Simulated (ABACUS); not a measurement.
Crystal: TiO.

```xyz
6
Lattice="4.9891 0.0000 0.0000 -2.4945 4.3207 0.0000 0.0000 0.0000 2.8733" Properties=species:S:1:pos:R:3 pbc="T T T"
Ti    0.0000    0.0000    0.0000
Ti    0.0000    2.8805    1.4367
Ti    2.4945    1.4402    1.4367
O    -0.9839    1.7043    0.0000
O     1.9679    0.0000    0.0000
O     1.5106    2.6164    0.0000
```

The cell comes from a database or a generator and needn't be the stable form of this composition.

```yaml
Program: ABACUS 3.10.1
Task: single point
Functional: PBE
Potentials_or_basis: PseudoDojo NC SR 0.4.1 PBE standard
Cutoff: 1143 eV
Density_cutoff: 4572 eV
Basis: plane waves
k_mesh: 6 × 6 × 9
Occupations: fermi-dirac, width 0.05 eV
Spin: no spin polarisation
```

On this cell: pressure 2.0 GPa; largest force 0.019 eV/Å; band gap on the k mesh none (metal or under the smearing width).

The same run follows on a disturbed copy (atoms moved at random, drawn with an rms of 0.05 Å):

```
CELL_PARAMETERS angstrom
4.98909 0.00000 0.00000
-2.49454 4.32068 0.00000
0.00000 0.00000 2.87331
ATOMIC_POSITIONS crystal
Ti 0.99533 0.99035 0.01730
Ti 0.31918 0.65407 0.49283
Ti 0.65687 0.32189 0.49514
O 0.00276 0.39350 0.00351
O 0.38962 0.99689 0.00590
O 0.60371 0.60242 0.99614
```

Task: What does the disturbed cell give?

Result: The energy (extrapolated to zero smearing) moves by +10.7 meV/atom; pressure 2.7 GPa; largest force 0.922 eV/Å; band gap on the k mesh none (metal or under the smearing width).

Forces on the atoms (eV/Å):
```
Ti  -0.259  0.371 -0.417
Ti   0.601  0.516  0.472
Ti   0.155  0.397  0.330
O   -0.417 -0.653 -0.211
O    0.116 -0.278 -0.257
O   -0.196 -0.353  0.083
```

Stress tensor (GPa, compression positive):
```
2.88 1.40 0.28
1.40 3.10 0.42
0.28 0.42 1.98
```

Caveats: there are fewer bands than atomic start orbitals, so a level may be missed at k points of high symmetry; semilocal functionals often make such compounds metallic where correlation or magnetic order opens a gap, which also shifts bond lengths.

Timing: of two timed runs behind this (PBE single point; inputs of 6 atoms), the shorter took 67 s of wall time and the longer 5.5 min, on 4 MPI ranks of AMD EPYC 7R43 (Zen 3). Launch command: `OMP_NUM_THREADS=1 mpirun -np 4 abacus > log`. The hosts were shared, so the times are rough.
